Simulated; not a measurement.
**PbS: the effect of functional**

PbS:

```xyz
4
Lattice="2.1073 -6.0701 0.0000 2.1073 6.0701 0.0000 0.0000 0.0000 4.3356" Properties=species:S:1:pos:R:3 pbc="T T T"
Pb    2.1073    4.4851    1.0839
Pb    2.1073   -4.4851    3.2517
S     2.1073    1.7628    1.0839
S     2.1073   -1.7628    3.2517
```

Measurements of this composition are mostly on another form, of space group No. 225.

The cell isn't the ideal one: volume scaled by 1.04.

Alike in all runs:

| Item | Value |
| --- | --- |
| Program | unnamed code |
| Task | single point |
| Potentials or basis | all-electron LAPW, scalar-relativistic |
| Basis error allowed | 0.002 eV/atom |
| k mesh | 7 × 7 × 6 |
| Occupations | fermi-dirac, width 0.05 eV |
| Spin | no spin polarisation |

**Question.** One run gave: gap on the mesh 1.17 eV; pressure -5.2 GPa; largest force 0.33 eV/Å. Which functional did it use?
A. r2SCAN
B. LDA
C. PBEsol

**Answer.** B.

```tsv
functional	cutoff	gap on the mesh (eV)	pressure (GPa)	largest force (eV/Å)
LDA	197 eV (chosen from the basis error)	1.17	-5.2	0.33
PBEsol	196 eV (chosen from the basis error)	1.24	-3.6	0.26
r2SCAN	196 eV (chosen from the basis error)	1.60	-2.1	0.25
```

Caveats: spin-orbit coupling is left out, which as a rule narrows the gap of such compounds by several tenths of an eV; an odd mesh through Γ misses points on the zone boundary, where band edges often lie.

Wall time of the runs with 4 atoms in the input: LDA single point, 30 s; PBEsol single point, 31 s; r2SCAN single point, 35 s. They ran on 2 threads of Arm Neoverse V1. Launch command: `dft run input.yaml --threads 2 --pin off --max-ram 6144MiB --backend cpu --events-out ev --progress --plain --runs-dir out`. This isn't a like-for-like benchmark. The hosts were shared, and the program was a development build.
